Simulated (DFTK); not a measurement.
# BeTe (F-43m) in DFTK: a series of runs, part 2 of 2

DFTK 0.8.2.

**11. Equation of state, BLYP**

Contents of run.jl:

```julia
using DFTK
using PseudoPotentialData
using Unitful, UnitfulAtomic
using LinearAlgebra, Printf
include("save.jl")
disable_threading()

lines     = readlines("BeTe.xyz")
cell_ang  = reshape(parse.(Float64, split(match(r"Lattice=\"([^\"]+)\"", lines[2])[1])), 3, 3)
lattice   = austrip(1u"Å") * cell_ang
symbols   = [Symbol(split(l)[1]) for l in lines[3:end]]
positions = [round.(cell_ang \ parse.(Float64, split(l)[2:4]); digits=9) for l in lines[3:end]]
pseudopotentials = PseudoFamily("cp2k.nc.sr.pbe.v0_1.largecore.gth")
elements = Dict(s => ElementPsp(s, pseudopotentials) for s in unique(symbols))
atoms    = [elements[s] for s in symbols]

build_model(lattice, positions; symmetries=true) =
    model_DFT(lattice, atoms, positions;
              functionals=[:gga_x_b88, :gga_c_lyp],
              temperature=austrip(0.05u"eV"),
              smearing=Smearing.FermiDirac(),
              symmetries)
Ecut  = 37.0  # hartree
kgrid = [6, 6, 6]
tol   = 1e-6
to_GPa = ustrip(uconvert(u"GPa", 1u"hartree/bohr^3"))

results["points"] = []
for scale in [0.94, 0.96, 0.98, 1.0, 1.02, 1.04, 1.06]
    println("\n=== scale = ", scale)
    model = build_model(cbrt(scale) * lattice, positions)
    basis = PlaneWaveBasis(model; Ecut, kgrid)
    t0 = time()
    scfres = self_consistent_field(basis;
                                   tol,
                                   nbandsalg=AdaptiveBands(model; n_bands_converge=10))
    seconds = time() - t0
    @printf "SCF: %d iterations, %.1f s\n" scfres.n_iter seconds
    forces = compute_forces_cart(scfres)
    stress = compute_stresses_cart(scfres)
    @printf "V = %.5f Å^3  F = %.8f Ha  max force = %.5f eV/Å  p = %.4f GPa\n" ustrip(auconvert(u"Å^3", model.unit_cell_volume)) scfres.energies.total ustrip(auconvert(u"eV/Å", maximum(norm, forces))) (-tr(stress) / 3 * to_GPa)
    push!(results["points"], save_scf!(scfres; forces, stress, d=Dict{String,Any}("seconds" => seconds, "n_matvec" => get(scfres, :n_matvec, 0))))
end

# third-order Birch-Murnaghan fit in x = V^(-2/3)
V = [0.94, 0.96, 0.98, 1.0, 1.02, 1.04, 1.06] * abs(det(lattice))
E = [p["total"] for p in results["points"]]
x = V .^ (-2 / 3)
c = [x .^ 0 x x .^ 2 x .^ 3] \ E
Δ = c[3]^2 - 3c[2] * c[4]
if Δ > 0
    x0 = (-c[3] + sqrt(Δ)) / 3c[4]
    B0 = 4 / 9 * x0^(7 / 2) * (2c[3] + 6c[4] * x0)
    @printf "V0 = %.4f Å^3  B0 = %.2f GPa\n" ustrip(auconvert(u"Å^3", x0^(-3 / 2))) B0 * to_GPa
end
```

Contents of BeTe.xyz:

```xyz
2
Lattice="0.0000000000 2.7700000000 2.7700000000 2.7700000000 0.0000000000 2.7700000000 2.7700000000 2.7700000000 0.0000000000" Properties=species:S:1:pos:R:3 pbc="T T T"
Te     4.1550000000      4.1550000000      4.1550000000
Be     0.0000000000      0.0000000000      0.0000000000
```

Potentials or basis: cp2k.nc.sr.pbe.v0_1.largecore.gth (PBE, GTH).

Launch:

```console
> julia --threads=1 run.jl  # save.jl only writes the numbers to a file and isn't shown; printed stress counts tension as positive
```

The run converged. Its results:

```
Equilibrium volume : 22.59 Å³/atom (rough: see the caveat)
Bulk modulus       : 223 GPa (rough)
```

Energy against volume, from the lowest point:
```csv
volume (Å³/atom),energy (meV/atom)
19.979,91.44
20.404,85.31
20.829,63.64
21.254,37.76
21.679,26.19
22.104,6.46
22.529,0.00
```

Caveat: the minimum lies near or beyond the end of the volumes run; the fit is doubtful: noisy points or a state that changes with volume; the cutoff is short for these potentials, so energies and forces aren't converged, fitted volumes are rough and the log's stress (off by 3 to 10 GPa or more in trials) isn't used; the potentials were made for another functional, which shifts forces and pressure. Spin-orbit coupling is left out, which matters for the levels of Te.

**12. Equation of state, r2SCAN**

run.jl: that of step 11 with these lines changed.

```diff
@@ -7,9 +7,8 @@
 
-lines     = readlines("BeTe.xyz")
-cell_ang  = reshape(parse.(Float64, split(match(r"Lattice=\"([^\"]+)\"", lines[2])[1])), 3, 3)
-lattice   = austrip(1u"Å") * cell_ang
-symbols   = [Symbol(split(l)[1]) for l in lines[3:end]]
-positions = [round.(cell_ang \ parse.(Float64, split(l)[2:4]); digits=9) for l in lines[3:end]]
-pseudopotentials = PseudoFamily("cp2k.nc.sr.pbe.v0_1.largecore.gth")
-elements = Dict(s => ElementPsp(s, pseudopotentials) for s in unique(symbols))
+lines     = readlines("POSCAR")
+lattice   = austrip(1u"Å") * parse(Float64, lines[2]) * hcat([parse.(Float64, split(l)) for l in lines[3:5]]...)
+symbols   = vcat([fill(Symbol(s), parse(Int, n)) for (s, n) in zip(split(lines[6]), split(lines[7]))]...)
+positions = [parse.(Float64, split(l)[1:3]) for l in lines[9:8+length(symbols)]]
+pseudopotentials = Dict(:Be => "Be.upf", :Te => "Te.upf")
+elements = Dict(s => ElementPsp(s, pseudopotentials; rcut=10.0) for s in unique(symbols))
 atoms    = [elements[s] for s in symbols]
@@ -18,3 +17,3 @@
     model_DFT(lattice, atoms, positions;
-              functionals=[:gga_x_b88, :gga_c_lyp],
+              functionals=r2SCAN(),
               temperature=austrip(0.05u"eV"),
@@ -22,4 +21,4 @@
               symmetries)
-Ecut  = 37.0  # hartree
-kgrid = [6, 6, 6]
+Ecut  = 45.0  # hartree
+kgrid = [5, 5, 5]
 tol   = 1e-6
@@ -35,3 +34,4 @@
                                    tol,
-                                   nbandsalg=AdaptiveBands(model; n_bands_converge=10))
+                                   nbandsalg=AdaptiveBands(model; n_bands_converge=15),
+                                   solver=ScfAndersonSolver())
     seconds = time() - t0
```

Contents of POSCAR:

```
BeTe
1.0
    0.0000000000      2.7700000000      2.7700000000
    2.7700000000      0.0000000000      2.7700000000
    2.7700000000      2.7700000000      0.0000000000
Te Be
1 1
Direct
    0.7500000000      0.7500000000      0.7500000000
    0.0000000000      0.0000000000      0.0000000000
```

Potentials or basis: SG15 1.2 (PBE).

Launch:

```console
> julia --threads=1 run.jl  # save.jl only writes the numbers to a file and isn't shown; printed stress counts tension as positive
```

The log of the run:

```text
=== scale = 0.94
n     Energy            log10(ΔE)   log10(Δρ)   log10(Δτ)   Diag
---   ---------------   ---------   ---------   ---------   ----
  1   -100.3114891385                   -0.98        0.98    5.1
  2   -100.3153156139       -2.42       -1.58        0.48    1.6
  3   -100.3165974530       -2.89       -2.06       -1.56    3.1
  4   -100.3166114546       -4.85       -2.53       -2.13    1.6
  5   -100.3166131765       -5.76       -3.69       -3.09    2.3
  6   -100.3166133195       -6.84       -3.88       -3.18    3.6
  7   -100.3166133237       -8.37       -4.61       -3.89    1.1
  8   -100.3166133241       -9.45       -5.13       -4.58    2.9
  9   -100.3166133241      -10.93       -6.26       -5.40    2.3
SCF: 9 iterations
V = 39.95739 Å^3  F = -100.31661332 Ha  max force = 0.00000 eV/Å  p = 8.5612 GPa

=== scale = 0.96
n     Energy            log10(ΔE)   log10(Δρ)   log10(Δτ)   Diag
---   ---------------   ---------   ---------   ---------   ----
  1   -100.3133040933                   -0.99        0.98    5.4
[... 43 further cycles ...]
  9   -100.3208421814      -10.72       -6.21       -5.49    2.1
SCF: 9 iterations
V = 44.20818 Å^3  F = -100.32084218 Ha  max force = 0.00000 eV/Å  p = 0.6724 GPa

=== scale = 1.06
n     Energy            log10(ΔE)   log10(Δρ)   log10(Δτ)   Diag
---   ---------------   ---------   ---------   ---------   ----
  1   -100.3171363377                   -1.02        0.98    5.2
  2   -100.3195752505       -2.61       -1.59        0.48    1.0
  3   -100.3208348759       -2.90       -2.03       -1.55    3.1
  4   -100.3208545316       -4.71       -2.47       -2.07    1.4
  5   -100.3208568863       -5.63       -3.60       -2.97    2.2
  6   -100.3208570937       -6.68       -3.80       -3.10    3.5
  7   -100.3208571007       -8.16       -4.50       -3.81    1.3
  8   -100.3208571013       -9.17       -5.01       -4.52    2.7
  9   -100.3208571014      -10.69       -6.17       -5.47    2.1
SCF: 9 iterations
V = 45.05834 Å^3  F = -100.32085710 Ha  max force = 0.00000 eV/Å  p = -0.5206 GPa
V0 = 44.6808 Å^3  B0 = 62.96 GPa
```

Hardware: 1 thread of Intel Xeon Platinum 8375C at 2.90GHz (Ice Lake), shared host.

What came out:

* Equilibrium volume: 22.34 Å³/atom
* Bulk modulus: 63 GPa
* Pressure derivative of the bulk modulus: 3.6

Energy against volume, from the lowest point:
```tsv
volume (Å³/atom)	energy (meV/atom)
19.979	57.74
20.404	37.53
20.829	22.03
21.254	10.88
21.679	3.72
22.104	0.20
22.529	0.00
```

Caveat: the k mesh is coarse (spacing up to 0.39 Å⁻¹), so the values aren't converged; the potentials were made for another functional, which shifts forces and pressure. Spin-orbit coupling is left out, which matters for the levels of Te.
